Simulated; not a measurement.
InGaAg2S4 (I-4) from a database of computed structures, relaxed with r2SCAN. It is tetragonal, I-4 (No. 82); a = 5.818 Å, c = 10.891 Å in the conventional setting, 23.04 Å³ an atom. In is surrounded by 4 S at 2.48 Å; Ga is surrounded by 4 S at 2.29 Å; Ag is surrounded by 4 S at 2.57 Å; Ag is surrounded by 4 S at 2.55 Å; S is surrounded by 1 Ga at 2.29 Å and 1 In at 2.48 Å and 2 Ag at 2.55–2.57 Å.

The questions ask for values computed with a plane-wave code on this geometry. The values are computed, non-magnetic, and not measurements.

Question: Is there a gap with PBE, and of what kind?

Answer: With PBE the gap is 0.73 eV and direct, at Γ.

Question: What does PBE+SOC give for the gap (6×6×6 mesh)?

Answer: With PBE+SOC the gap is 0.72 eV and direct, at Γ. The gap differs by -0.01 eV from PBE's.

Question: Estimate the gap with r2SCAN on 6×6×6.

Answer: With r2SCAN the gap is 1.17 eV and direct, at Γ. The gap differs by +0.43 eV from PBE's.

Question: Estimate the gap with HSE06 on 4×4×4.

Answer: HSE06 gives a direct gap of 1.83 eV at Γ. The gap differs by +1.10 eV from PBE's.

Question: Estimate the gap with PBE0 on 4×4×4.

Answer: The PBE0 gap is direct at Γ: 2.48 eV. The gap differs by +1.75 eV from PBE's.

Question: Roughly how does the cost of the HSE06 run (4×4×4) compare with r2SCAN's (6×6×6)?

Answer: About 9 times as much (23 core-minutes against 2.5 core-minutes, on 4 threads of Arm Neoverse N1, on a shared host).

Only the levels marked +SOC include spin-orbit coupling.
